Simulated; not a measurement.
A plane-wave DFT run (scalar-relativistic PAW potentials unless the input names others): input and command.

```yaml
crystal:
  lattice:
    - [3.4841042127, 0.0, -0.0696820843]
    - [-1.7420521064, 3.0173227576, 0.0348410421]
    - [-0.0837137519, 0.0, 4.1856875957]
  atoms:
    - { symbol: Mg, position: [0.6666666667, 0.3333333333, 0.75] }
    - { symbol: Mg, position: [0.3333333333, 0.6666666667, 0.25] }
    - { symbol: O, position: [0.6666666667, 0.3333333333, 0.25] }
    - { symbol: O, position: [0.3333333333, 0.6666666667, 0.75] }
basis:
  ecutwfc: 500
kpoints:
  mp_grid: { grid: [6, 6, 6] }
hamiltonian:
  xc: r2scan
  hubbard: { sites: [{ species: Mg, l: f, u_eff: 4.0 }] }
scf:
  occupations: { method: gaussian, width: 0.05 }
  max_iter: 75
output:
  forces: true
  eigenvalues: true
  stress: true
```

```bash
dft run input.yaml --threads 1 --pin off --max-ram 2560MiB --backend cpu --events-out ev --progress --plain --runs-dir out
```

Question: What will the program do with this input?

Answer: The program refuses it, because of a U on a shell that isn't there (hamiltonian.hubbard: not typed → {"sites": [{"species": "Mg", "l": "f", "u_eff": 4.0}]}). Without that key it is accepted.

Abridged log:
```
Error: inconsistent input (hamiltonian.hubbard.sites[].l, hamiltonian.hubbard.sites[].shell): the file of Mg doesn't list 4f, and it can't be added: PBE doesn't bind the shell 4f of the free atom, whose level lies at +1.07 eV. Type an atom or ion with it (hamiltonian.pseudopotentials.projection_atoms), take another file or name another shell
```